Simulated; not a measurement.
**YPt2Si2 (P4/nmm): the equilibrium volume**

Aim: the volume at which the pressure of YPt2Si2 (P4/nmm) vanishes.

Method: DFT PBEsol, scalar-relativistic, plane waves, PAW.

3 further runs of the same task are left out: 3 set aside as unsound or not needed. Runs told in other sessions of the task aren't counted.

**1. The starting structure**

Symmetry: P4/nmm, No. 129, tetragonal system. Conventional cell: a = 4.145 Å, b = 4.145 Å, c = 9.742 Å, α = 90.00°, β = 90.00°, γ = 90.00°. Y (site symmetry 4mm) has 8 Si at 3.16 Å and 9 Pt at 3.16 to 3.59 Å in its first shell of neighbours. Around Si (site symmetry -4m2) lie 4 Pt at 2.40 Å and 4 Y at 3.16 Å. Si (site symmetry 4mm) is surrounded by 5 Pt at 2.36 to 2.45 Å and 4 Y at 3.16 Å. Around Pt (site symmetry -4m2) lie 4 Si at 2.45 Å. Around Pt (site symmetry 4mm) lie 5 Si at 2.36 to 2.40 Å.

As a file:

```
CELL_PARAMETERS angstrom
4.14470 0.00000 0.00000
0.00000 4.14470 0.00000
0.00000 0.00000 9.74150
ATOMIC_POSITIONS crystal
Y 0.00000 0.50000 0.74496
Y 0.50000 0.00000 0.25504
Si 0.00000 0.00000 0.50000
Si 0.50000 0.50000 0.50000
Si 0.00000 0.50000 0.13395
Si 0.50000 0.00000 0.86605
Pt 0.00000 0.00000 0.00000
Pt 0.50000 0.50000 0.00000
Pt 0.00000 0.50000 0.37666
Pt 0.50000 0.00000 0.62334
```

**2. The first run (PBEsol, 4×4×2 mesh)**

The input, input.yaml:

```yaml
crystal:
  lattice:
    - [4.1446978576, 0.0, 0.0]
    - [0.0, 4.1446978576, 0.0]
    - [0.0, 0.0, 9.7415040321]
  atoms:
    - { symbol: "Y", position: [0.0, 0.5, 0.7449588416] }
    - { symbol: "Y", position: [0.5, 0.0, 0.2550411584] }
    - { symbol: Si, position: [0.0, 0.0, 0.5] }
    - { symbol: Si, position: [0.5, 0.5, 0.5] }
    - { symbol: Si, position: [0.0, 0.5, 0.1339512248] }
    - { symbol: Si, position: [0.5, 0.0, 0.8660487752] }
    - { symbol: Pt, position: [0.0, 0.0, 0.0] }
    - { symbol: Pt, position: [0.5, 0.5, 0.0] }
    - { symbol: Pt, position: [0.0, 0.5, 0.3766565644] }
    - { symbol: Pt, position: [0.5, 0.0, 0.6233434356] }
basis:
  ecutwfc: 420
kpoints:
  mp_grid: { grid: [4, 4, 2] }
hamiltonian:
  xc: pbesol
scf:
  occupations: { method: gaussian, width: 0.1 }
output:
  forces: true
  stress: true
  eigenvalues: true
```

Command:

```sh
$ dft run input.yaml --threads 8 --pin off --max-ram 14336MiB --backend cpu --events-out ev --progress --plain --runs-dir out
```

The program printed, shortened:

```text
Warning: RAYON_NUM_THREADS=8 ignored (pool sized by the plan → 8); use --threads N
[...]
Pseudopotentials: kind: paw
Pseudopotential: Y, paw, valence charge 11, recommended cutoff 420 eV (normal), Y.paw
Pseudopotential: Si, paw, valence charge 4, recommended cutoff 420 eV (normal), Si.paw
Pseudopotential: Pt, paw, valence charge 18, recommended cutoff 420 eV (normal), Pt.paw
Functional definition: PBEsol
[...]
Crystal: 10 atoms, lattice volume = 167.345 Å³
Basis set: ecut = 420 eV, 3273 PW (Γ), exchange–correlation on 60×60×144 points (8 copies of the dense FFT grid, shifted against one another)
Bands: 66, of which v1, the nominal top of the filled ones, is band 55 counted from 1 (54 counted from 0)
Symmetry: 16 space group operations
Space group: P4/nmm (ITA 129), of the structure as read, at distance tolerance 5.5e-5 Å
k-points: 12 of 32
[...]
SCF iter   1: F=—  HF=-59623.036655 eV  |F-HF|=—  |Δ(HF+E_count)|=         —  Δρ=6.28e-3  dr2=2.34e-1  ethr=1.77e-3  ⟨swp⟩=5.9  Hψ=2881  notcnv=0  defer=10
[...]
SCF iter   8: F=-59623.008950 eV  HF=-59623.008950 eV  |F-HF|=2.52e-8  |Δ(HF+E_count)|=   5.70e-8  Δρ=4.16e-6  dr2=3.95e-8  ethr=9.09e-11  ⟨swp⟩=10.0  Hψ=3212  notcnv=0
[...]
SCF converged after 8 iterations
Free energy (F): -59623.008950 eV
[...]
E sigma→0 (E₀):  -59622.997842 eV
Entropy (-TS):   -0.022215 eV (-2.221 meV/atom)
Fermi energy:    15.934214 eV
[...]
--- Forces (eV/Å), atoms counted from 1 ---
  atom   1  Y      0.00000000     0.00000000    -0.00024707
  atom   2  Y     -0.00000000     0.00000000     0.00024707
  atom   3  Si     0.00000000     0.00000000    -0.00000000
  atom   4  Si    -0.00000000     0.00000000     0.00000000
  atom   5  Si     0.00000000     0.00000000     0.34495137
  atom   6  Si    -0.00000000     0.00000000    -0.34495137
  atom   7  Pt    -0.00000000     0.00000000     0.00000000
  atom   8  Pt     0.00000000     0.00000000    -0.00000000
[...]
--- Stress (GPa, compression-positive) ---
        1.394675       0.000000       0.000000
        0.000000       1.394675      -0.000000
        0.000000      -0.000000       2.251205
  P = ⅓ Tr σ = 1.6802 GPa (16.802 kbar)
--- Band table (eV; the first three rows and the last of 12) ---
[...]
```

Wall time 0.62 s (8 threads of AMD EPYC 9R45 (Zen 5), shared host); peak memory 0.89 GiB.

Read off: volume 16.734 Å³/atom, pressure 1.68 GPa, no gap.

[end of part 1 of 2]
